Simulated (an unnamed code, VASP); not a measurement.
## WS2 in two plane-wave programs

Aim: how closely do two programs agree when they are given the same cell, functional and k mesh? The cell is taken from a series of runs on this material, whose earlier steps may have relaxed, scaled, displaced or heated it; both programs get it as it stands.

Main program and level: unnamed code; plane waves, with VASP 6.6.1 beside it; PBE, LDA and PBEsol.

### Step 1. Set-up

The cell holds 3 atoms: 1 W and 2 S. Its edges and angles: a = 3.187 Å, b = 3.187 Å, c = 18.140 Å, α = 90.0°, β = 90.0°, γ = 120.0°. Vacuum lies along c.

### Step 2. The unnamed code: single point, PBE

The unnamed code runs on its default PAW (the set named soft_2) files.

A single point takes one fixed geometry, so differences don't come from the geometry; what else differs is listed under the comparison.

input.yaml

```yaml
crystal:
  lattice:
    - [3.1873655038, 0.0, 0.0]
    - [-1.5936827519, 2.7603394975, 0.0]
    - [0.0, 0.0, 18.14]
  atoms:
    - { symbol: W, position: [0.0, 0.0, 0.5] }
    - { symbol: S, position: [0.6666666667, 0.3333333333, 0.413384777] }
    - { symbol: S, position: [0.6666666667, 0.3333333333, 0.586615223] }
kpoints:
  mp_grid: { grid: [6, 6, 1] }
scf:
  occupations: { method: fixed }
  n_extra_bands: 16
hamiltonian:
  xc: pbe
  pseudopotentials: { kind: paw }
output:
  optics:
    e_range: [0, 20]
    de: 0.05
    sigma: 0.15
    nscf_kmesh: { grid: [8, 8, 1] }
    kdotp_interpolation: "off"
    bands: scf
```

On the command line:

```bash
$ dft run input.yaml --threads 4 --pin off --max-ram 8192MiB --backend cpu --events-out ev --progress --plain --runs-dir out
```

Numbers of over 12 decimals in the logs are rounded to 6 here.

The log of the run:

```text
scf.n_extra_bands = 16 over 13 filled bands (N_el = 26.0): the run solves 29 bands
Engine: dft, aarch64-unknown-linux-gnu
Pseudopotentials: kind: paw
Pseudopotential: W, paw, valence charge 14, recommended cutoff 420 eV (normal), W.paw
Pseudopotential: S, paw, valence charge 6, recommended cutoff 420 eV (normal), S.paw
Functional definition: PBE
  parameter kappa = 0.804
  parameter beta = 0.066725
  exchange = pbe_x(kappa = kappa, mu = beta*pi^2/3)
  correlation = pbe_c(beta = beta)
Crystal: 3 atoms, lattice volume = 159.600 Å³
Basis set: ecut = 420 eV, 3145 PW (Γ)
Bands: 29, of which v1, the nominal top of the filled ones, is band 13 counted from 1 (12 counted from 0)
Symmetry: 12 space group operations
Space group: P-6m2 (ITA 187), of the structure as read, at distance tolerance 5.4e-5 Å
k-points: 7 of 36 (time reversal used)
Non-local potential: W, projectors of the file, l = 0: 3, l = 1: 2, l = 2: 2, l = 3: 1
Non-local potential: S, projectors of the file, l = 0: 2, l = 1: 2, l = 2: 2
PAW form: soft (Blöchl's): semilocal exchange-correlation on the pseudo side does not see the compensation charge
PAW one-centre angular grid: W, 590 points (default); XC on 64 Gauss nodes
PAW one-centre angular grid: S, 110 points (default); XC on 64 Gauss nodes
Initial density: superposition of atomic densities (neutral atoms: chi_scale 0, normalization atom), corrected by the library's trained network
Initial wavefunctions: pseudopotential atomic-orbital guess
Functional: x = pbe(κ = 0.804, μ = 0.219515), c = pbe(β = 0.066725)
SCF iter   1: F=—  HF=-12191.428602 eV  |F-HF|=—  |Δ(HF+E_count)|=         —  Δρ=3.34e-3  dr2=2.14e-2  ethr=1.77e-3  ⟨swp⟩=6.1  Hψ=899  notcnv=0  defer=94
preconditioner: auto → none  [insulator: Δε(μ)=1.802 eV  Ē_g=13.498 eV  n_scr=10 (ndim 8)  ℏωp=12.5 eV  f_vac=0.632  ε∞_Penn≈1.9]
SCF iter   2: F=—  HF=-12191.441449 eV  |F-HF|=—  |Δ(HF+E_count)|=   1.28e-2  Δρ=3.50e-3  dr2=6.38e-2  ethr=8.23e-5  ⟨swp⟩=3.4  Hψ=354  notcnv=0  defer=98
SCF iter   3: F=—  HF=-12191.432710 eV  |F-HF|=—  |Δ(HF+E_count)|=   8.74e-3  Δρ=1.26e-3  dr2=1.80e-3  ethr=8.23e-5  ⟨swp⟩=2.9  Hψ=185  notcnv=0  defer=98
SCF iter   4: F=—  HF=-12191.434525 eV  |F-HF|=—  |Δ(HF+E_count)|=   1.82e-3  Δρ=2.56e-4  dr2=4.47e-5  ethr=6.91e-6  ⟨swp⟩=2.1  Hψ=190  notcnv=0  defer=98
SCF iter   5: F=—  HF=-12191.434612 eV  |F-HF|=—  |Δ(HF+E_count)|=   8.64e-5  Δρ=5.39e-5  dr2=3.74e-6  ethr=1.72e-7  ⟨swp⟩=2.4  Hψ=236  notcnv=0  defer=98
SCF iter   6: F=—  HF=-12191.434606 eV  |F-HF|=—  |Δ(HF+E_count)|=   5.56e-6  Δρ=1.08e-5  dr2=7.34e-8  ethr=1.44e-8  ⟨swp⟩=2.4  Hψ=199  notcnv=0  defer=93
SCF iter   7: F=—  HF=-12191.434492 eV  |F-HF|=—  |Δ(HF+E_count)|=   1.14e-4  Δρ=1.83e-6  dr2=2.55e-9  ethr=2.82e-10  ⟨swp⟩=2.3  Hψ=300  notcnv=0  defer=88
SCF iter   8: F=—  HF=-12191.434492 eV  |F-HF|=—  |Δ(HF+E_count)|=   1.08e-8  Δρ=3.20e-7  dr2=1.20e-10  ethr=9.79e-12  ⟨swp⟩=2.9  Hψ=242  notcnv=0  defer=88
SCF iter   9: F=-12191.434492 eV  HF=-12191.434492 eV  |F-HF|=5.46e-12  |Δ(HF+E_count)|=  3.26e-10  Δρ=5.52e-8  dr2=3.16e-12  ethr=1.00e-12  ⟨swp⟩=15.0  Hψ=1575  notcnv=0
SCF 1 converged in 9 iterations: F = -12191.434492 eV  dr2 = 3.16e-12
  greatest PAW one-centre occupation: 1.000 electrons in one spin orbital (limit 2), on the W atom at site 0 (counted from 0), in its partial waves of l = 0
NSCF: frozen V_eff on 10 k-points
NSCF: frozen V_eff on 1 k-points
[...]
SCF converged after 9 iterations
Free energy (F): -12191.434492 eV
Harris-Foulkes:  -12191.434492 eV  (|F-HF|=5.46e-12)
Internal energy: -12191.434492 eV  (E = F + TS)
E sigma→0 (E₀):  -12191.434492 eV
Fermi energy:    -0.107773 eV
--- Per-component energies (eV) ---
  E_band       = -476.493039
  E_kinetic    = 665.014790
  E_local      = -13644.799901  (includes V_loc(G=0)·N_el)
  E_nonlocal   = 57.246525
  E_hartree    = 6497.689374
  E_xc         = -461.631469
  E_vxc        = -414.308572  (∫ρ·V_xc dr)
  E_paw        = -9763.059699  (= ΣΔE_a)
  E_vpaw       = -135.024607  (= ΣTr[D̂ρ^β])
  E_aug_tail   = -0.000060  (compensation charges beyond the density's cutoff)
  E_ewald      = 4458.105947
  E_smearing   = -0.000000  (= −TS)
  E_closure    = -0.000000  (closes the sum)
  Σ components = -12191.434492   (vs F -12191.434492, Δ=0.00e0)
--- Band table (eV; the first three rows and the last of 7) ---
  k-point 0: bands = [... 9 lower, -2.2063, -1.7239, -1.7239, -0.1473, 2.7649, 2.7649, 2.9143, 2.9143, ... 12 higher]
  k-point 1: bands = [... 9 lower, -2.5301, -2.3177, -1.5067, -0.4686, 2.2481, 2.5952, 2.6804, 3.4626, ... 12 higher]
  k-point 2: bands = [... 9 lower, -3.1652, -2.0145, -1.7177, -1.2941, 2.4428, 2.4756, 3.5087, 4.3327, ... 12 higher]
  k-point 6: bands = [... 9 lower, -3.9811, -3.3342, -2.4697, -0.1078, 1.7005, 3.2301, 3.9036, 5.3804, ... 12 higher]
```

The job ended after 2.7 s (4 threads of Arm Neoverse V2, shared host; peak memory 0.39 GiB).

### Step 3. VASP: single point, PBE

The same cell, functional and mesh now go to VASP, with its own data sets.

Lines of VASP's logs that name or quote its potential files are left out.

INCAR

```
SYSTEM = WS2
PREC = Accurate
ENCUT = 520
EDIFF = 1E-06
NELM = 120
ISMEAR = 0
SIGMA = 0.01
LREAL = .FALSE.
ALGO = Normal
GGA = PE
NBANDS = 15
LASPH = .TRUE.
LORBIT = 11
LWAVE = .FALSE.
LCHARG = .FALSE.
ISIF = 2
GGA_COMPAT = .FALSE.
EFERMI = MIDGAP
KPAR = 2
```

POSCAR

```
WS2
1.0
    3.1873655038      0.0000000000      0.0000000000
   -1.5936827519      2.7603394975      0.0000000000
    0.0000000000      0.0000000000     18.1400000000
W S
1 2
Direct
    0.0000000000      0.0000000000      0.5000000000
    0.6666666667      0.3333333333      0.4133847770
    0.6666666667      0.3333333333      0.5866152230
```

KPOINTS

```
Automatic mesh
0
Gamma
6 6 1
0 0 0
```

The projector-augmented-wave data sets are W and S (PBE family, release 64).

On the command line:

```bash
$ mpirun -np 2 vasp_std
```

The log of the run:

```text
[banner, memory and clock lines left out]
running    2 mpi-ranks, on    1 nodes
 distrk:  each k-point on    1 cores,    2 groups
 distr:  one band on    1 cores,    1 groups

 POSCAR found type information on POSCAR W S
 POSCAR found :  2 types and       3 ions
 LDA part: xc-table for (Slater+PW92), standard interpolation
 POSCAR, INCAR and KPOINTS ok, starting setup
 FFT: planning ... GRIDC
 FFT: planning ... GRID_SOFT
 FFT: planning ... GRID
 WAVECAR not read
 entering main loop
       N       E                     dE             d eps       ncg     rms          rms(c)
DAV:   1     0.123969144491E+03    0.12397E+03   -0.64536E+03   210   0.910E+02
DAV:   2    -0.117274031952E+02   -0.13570E+03   -0.12609E+03   321   0.193E+02
DAV:   3    -0.249585568890E+02   -0.13231E+02   -0.13106E+02   301   0.661E+01
DAV:   4    -0.252014427352E+02   -0.24289E+00   -0.24247E+00   281   0.107E+01
DAV:   5    -0.252080516549E+02   -0.66089E-02   -0.66082E-02   294   0.172E+00    0.272E+01
DAV:   6    -0.239416516110E+02    0.12664E+01   -0.36135E+00   315   0.137E+01    0.118E+01
DAV:   7    -0.238017320740E+02    0.13992E+00   -0.10909E+00   266   0.852E+00    0.606E+00
DAV:   8    -0.237248752851E+02    0.76857E-01   -0.15926E-01   287   0.338E+00    0.925E-01
DAV:   9    -0.237232501255E+02    0.16252E-02   -0.26724E-02   287   0.113E+00    0.455E-01
DAV:  10    -0.237215017713E+02    0.17484E-02   -0.64674E-03   287   0.564E-01    0.201E-01
DAV:  11    -0.237213993877E+02    0.10238E-03   -0.52761E-04   273   0.186E-01    0.685E-02
DAV:  12    -0.237212032559E+02    0.19613E-03   -0.29068E-04   287   0.102E-01    0.362E-02
DAV:  13    -0.237212223634E+02   -0.19108E-04   -0.33298E-05   273   0.383E-02    0.232E-02
DAV:  14    -0.237213597466E+02   -0.13738E-03   -0.39907E-05   245   0.305E-02    0.300E-02
DAV:  15    -0.237213674259E+02   -0.76794E-05   -0.75758E-06   280   0.156E-02    0.718E-03
DAV:  16    -0.237213935930E+02   -0.26167E-04   -0.93675E-06   245   0.114E-02    0.742E-03
DAV:  17    -0.237213976586E+02   -0.40657E-05   -0.68858E-07   247   0.427E-03    0.271E-03
DAV:  18    -0.237214343340E+02   -0.36675E-04   -0.20379E-06   235   0.508E-03    0.218E-03
DAV:  19    -0.237214417033E+02   -0.73693E-05   -0.15947E-07   245   0.209E-03    0.107E-03
DAV:  20    -0.237214530454E+02   -0.11342E-04   -0.88155E-07   198   0.314E-03    0.138E-03
DAV:  21    -0.237214545775E+02   -0.15321E-05   -0.91989E-08   217   0.144E-03    0.400E-04
DAV:  22    -0.237214551102E+02   -0.53268E-06   -0.28992E-08   182   0.580E-04
   1 F= -.23721455E+02 E0= -.23721455E+02  d E =0.000000E+00
```

Parts of OUTCAR (step 3):

```text
ion  position               nearest neighbor table
   1  0.000  0.000  0.500-   2 2.42   3 2.42   2 2.42   3 2.42   2 2.42   3 2.42
   2  0.667  0.333  0.413-   1 2.42   1 2.42   1 2.42
   3  0.667  0.333  0.587-   1 2.42   1 2.42   1 2.42

  LATTYP: Found a hexagonal cell.
 ALAT       =     3.1873655038
 C/A-ratio  =     5.6912205326

 Subroutine GETGRP returns: Found 12 space group operations
 (whereof 12 operations were pure point group operations)

The static configuration has the point symmetry D_3h.

 Found      7 irreducible k-points:

   k-points           NKPTS =      7   k-points in BZ     NKDIM =      7   number of bands    NBANDS=     15

   dimension x,y,z NGX =    24 NGY =   24 NGZ =  140
   dimension x,y,z NGXF=    48 NGYF=   48 NGZF=  280

   ENCUT  =  520.0 eV  38.22 Ry    6.18 a.u.   5.93  5.93 33.73*2*pi/ulx,y,z

   NELECT =      18.0000    total number of electrons

 k-points in reciprocal lattice and weights: Automatic mesh
   0.00000000  0.00000000  0.00000000       0.028
   0.16666667 -0.00000000  0.00000000       0.167
   0.33333333 -0.00000000  0.00000000       0.167
   0.50000000 -0.00000000  0.00000000       0.083
   0.16666667  0.16666667  0.00000000       0.167
   0.33333333  0.16666667  0.00000000       0.333
   0.33333333  0.33333333  0.00000000       0.056

 average (electrostatic) potential at core
       1 -47.6305       2 -93.3315       3 -93.3315

 E-fermi :  -0.9748

 k-point     1 :       0.0000    0.0000    0.0000
  band No.  band energies     occupation
    ...
      5      -4.7072      2.00000
      6      -3.9678      2.00000
      7      -3.4822      2.00000
      8      -3.4822      2.00000
      9      -1.9336      2.00000
     10       0.9989      0.00000
     11       0.9989      0.00000
     12       1.1440      0.00000
     13       1.1440      0.00000
     14       3.0947      0.00000
    ...

 k-point     2 :       0.1667   -0.0000    0.0000
  band No.  band energies     occupation
    ...
      5      -5.0086      2.00000
      6      -4.2902      2.00000
      7      -4.0757      2.00000
      8      -3.2746      2.00000
      9      -2.2523      2.00000
     10       0.4772      0.00000
     11       0.8223      0.00000
     12       0.9108      0.00000
     13       1.6875      0.00000
     14       3.8513      0.00000
    ...

 k-point     3 :       0.3333   -0.0000    0.0000
  band No.  band energies     occupation
    ...
      5      -6.3437      2.00000
      6      -4.9231      2.00000
      7      -3.7918      2.00000
      8      -3.4747      2.00000
      9      -3.0675      2.00000
     10       0.6540      0.00000
     11       0.6929      0.00000
     12       1.7506      0.00000
     13       2.5444      0.00000
     14       4.7675      0.00000
    ...

  Total       -0.2510769     -0.2510769     -0.2156629     -0.0000000      0.0000000     -0.0000000
  in kB       -2.5204943     -2.5204943     -2.1649828     -0.0000000      0.0000000     -0.0000000
  external PRESSURE =      -2.4019905 kB  Pullay stress =       0.0000000 kB

  energy-cutoff  :      520.00
  volume of cell :      159.60
      direct lattice vectors                 reciprocal lattice vectors
     3.187365504  0.000000000  0.000000000     0.313738728  0.181137139  0.000000000
    -1.593682752  2.760339497  0.000000000     0.000000000  0.362274279  0.000000000
     0.000000000  0.000000000 18.140000000     0.000000000  0.000000000  0.055126792

 POSITION                                       TOTAL-FORCE (eV/Angst)
 -----------------------------------------------------------------------------------
      0.00000      0.00000      9.07000         0.000000      0.000000      0.000000
      1.59368      0.92011      7.49880        -0.000000     -0.000000      0.060316
      1.59368      0.92011     10.64120         0.000000      0.000000     -0.060316
 -----------------------------------------------------------------------------------
    total drift:                               -0.000000      0.000000      0.000000

  FREE ENERGIE OF THE ION-ELECTRON SYSTEM (eV)
  ---------------------------------------------------
  free  energy   TOTEN  =       -23.7214551102 eV

  energy  without entropy=      -23.7214551102  energy(sigma->0) =      -23.72145511

 total charge
# of ion       s       p       d       tot
------------------------------------------
    1        0.558   0.697   4.214   5.469
    2        1.358   2.356   0.000   3.715
    3        1.358   2.356   0.000   3.715
--------------------------------------------------
tot          3.275   5.409   4.214  12.898

[... 3 further parts left out ...]
```

### Step 4. Side by side

Known differences besides the potentials themselves: fixed occupations in the unnamed code, narrow Gaussian smearing in VASP; the data sets hold 26 valence electrons in the unnamed code (on its default PAW (the set named soft_2) files) and 18 in VASP; the cutoff is 420 eV in the unnamed code and 520 eV in VASP. Total energies have different zeros and are not compared.

Both answers:

```
              quantity  unnamed  VASP  difference
gap on the k mesh (eV)   1.808  1.801      +0.007
```

A gap on the mesh is an upper bound, since the band edges may lie between its points; neither run holds spin-orbit coupling, which can move the band edges of a compound of W. Where the cell holds vacuum, a pressure given here is an average over it and none of the material.

### Step 5. VASP: single point, LDA

With cell and atoms fixed, the geometry can't cause a difference; cores, projectors, grids and the points listed under the comparison can.

INCAR: that of step 3 with these lines changed.

```diff
@@ -9,3 +9,3 @@
 ALGO = Normal
-GGA = PE
+GGA = PW92
 NBANDS = 15
```

POSCAR is that of step 3.

KPOINTS

```
Automatic mesh
0
Gamma
10 10 1
0 0 0
```

Potentials, in the order of the species: W and S (LDA family, release 64).

On the command line:

```bash
$ mpirun -np 2 vasp_std
```

The log of the run:

```text
[banner, memory and clock lines left out]
running    2 mpi-ranks, on    1 nodes
[...]
|                                                                             |
|               ----> ADVICE to this user running VASP <----                  |
|                                                                             |
|     You enforced a specific xc type in the INCAR file but a different       |
|     [... a line on the potential file left out ...]
|     I HOPE YOU KNOW WHAT YOU ARE DOING!                                     |
|                                                                             |

 LDA part: xc-table for (Slater(with rela. corr.)+PW92), standard interpolation
 POSCAR, INCAR and KPOINTS ok, starting setup
[...]
entering main loop
       N       E                     dE             d eps       ncg     rms          rms(c)
DAV:   1     0.119927388046E+03    0.11993E+03   -0.64634E+03   420   0.910E+02
DAV:   2    -0.145692146729E+02   -0.13450E+03   -0.12663E+03   666   0.181E+02
DAV:   3    -0.273918889470E+02   -0.12823E+02   -0.12686E+02   595   0.640E+01
DAV:   4    -0.276308306009E+02   -0.23894E+00   -0.23861E+00   526   0.107E+01
[...]
DAV:  20    -0.261685932779E+02   -0.10852E-04   -0.73857E-07   431   0.223E-03    0.354E-04
DAV:  21    -0.261685944774E+02   -0.11995E-05   -0.48494E-08   427   0.897E-04    0.538E-04
DAV:  22    -0.261685953670E+02   -0.88954E-06   -0.51419E-08   364   0.575E-04
   1 F= -.26168595E+02 E0= -.26168595E+02  d E =0.000000E+00
```

Parts of OUTCAR (step 5):

```text
  Total       -2.8212175     -2.8212175     -2.2069445      0.0000000      0.0000000      0.0000000
  in kB      -28.3214511    -28.3214511    -22.1549280      0.0000000      0.0000000      0.0000000
  external PRESSURE =     -26.2659434 kB  Pullay stress =       0.0000000 kB

 POSITION                                       TOTAL-FORCE (eV/Angst)
 -----------------------------------------------------------------------------------
      0.00000      0.00000      9.07000        -0.000000      0.000000     -0.000000
      1.59368      0.92011      7.49880         0.000000     -0.000000      0.694205
      1.59368      0.92011     10.64120         0.000000      0.000000     -0.694205
 -----------------------------------------------------------------------------------
    total drift:                               -0.000000      0.000000      0.000000

  FREE ENERGIE OF THE ION-ELECTRON SYSTEM (eV)
  ---------------------------------------------------
  free  energy   TOTEN  =       -26.1685953670 eV

  energy  without entropy=      -26.1685953670  energy(sigma->0) =      -26.16859537

[... 1 part as in an earlier step ...]

[... 2 further parts left out ...]
[key lines of the parts left out:]
E-fermi :  -1.1294
```

### Step 6. The unnamed code: single point, LDA

The same cell, functional (in two slightly different forms) and mesh now go to the unnamed code, which takes its cutoff from its data sets.

The cell is taken from a series of runs on this material, whose earlier steps may have relaxed, scaled, displaced or heated it; both programs get it as it stands.

input.yaml: that of step 2 with these lines changed.

```diff
@@ -10,8 +10,7 @@
 kpoints:
-  mp_grid: { grid: [6, 6, 1] }
+  mp_grid: { grid: [10, 10, 1] }
 scf:
   occupations: { method: fixed }
-  n_extra_bands: 16
 hamiltonian:
-  xc: pbe
+  xc: lda
   pseudopotentials: { kind: paw }
@@ -21,5 +20,4 @@
     de: 0.05
-    sigma: 0.15
-    nscf_kmesh: { grid: [8, 8, 1] }
-    kdotp_interpolation: "off"
-    bands: scf
+    sigma: 0.05
+    nscf_kmesh: { grid: [18, 18, 1] }
+    bands: { spectra_wanted_up_to: 20 }
```

On the command line:

```bash
$ dft run input.yaml --threads 4 --pin off --max-ram 8192MiB --backend cpu --events-out ev --progress --plain --runs-dir out
```

The log of the run:

```text
[...]
Crystal: 3 atoms, lattice volume = 159.600 Å³
Basis set: ecut = 420 eV, 3145 PW (Γ)
Bands: 17, of which v1, the nominal top of the filled ones, is band 13 counted from 1 (12 counted from 0)
Symmetry: 12 space group operations
[...]
k-points: 14 of 100 (time reversal used)
[...]
Fermi energy:    -0.410167 eV
[...]
--- Band table (eV; the first three rows and the last of 14) ---
  k-point 0: bands = [... 9 lower, -2.4326, -1.9573, -1.9573, -0.4102, 2.5047, 2.5047, 2.6740, 2.6740]
  k-point 1: bands = [... 9 lower, -2.9680, -2.2065, -1.7016, -0.4958, 2.2890, 2.3658, 2.5300, 2.7996]
  k-point 2: bands = [... 9 lower, -2.7392, -2.5973, -1.7853, -0.9044, 1.8998, 2.2582, 2.4866, 3.4120]
  k-point 13: bands = [... 9 lower, -4.1071, -3.6303, -2.5704, -0.5226, 1.6171, 2.9519, 3.4585, 4.9730]
[key lines of the parts left out:]
SCF converged after 10 iterations
Free energy (F): -11871.523255 eV
```

The job ended after 31 s (4 threads of Arm Neoverse V2, shared host; peak memory 0.99 GiB).

### Step 7. Comparison

What differs besides the data sets and the points named for the pairs above, as far as they apply: the data sets hold 26 valence electrons in the unnamed code (on its default PAW (the set named soft_2) files) and 18 in VASP; VASP's log shows a relativistic correction to its local exchange, the unnamed code's none. Total energies have different zeros and are not compared.

The two programs side by side:

```
              quantity  unnamed  VASP  difference
gap on the k mesh (eV)   2.027  2.040      -0.013
```

A gap on the mesh is an upper bound, since the band edges may lie between its points; neither run holds spin-orbit coupling, which can move the band edges of a compound of W. Where the cell holds vacuum, a pressure given here is an average over it and none of the material.

(Part 1 of 2 ends here.)

[Lines on the potential files, build, host, timing and source positions are cut from VASP's logs without a mark.]

[Logs are printed without paths, hosts, clocks, repeated set-up lines and the standing remarks that a program may print on its own settings, such as how far it seeks lower states.]

[Hosts, paths, dates, database ids (printed as entryN), source tags and the programs' standing remarks are cut or masked in the printed files.]

[VASP runs that did not converge can be left out without a line of their own.]
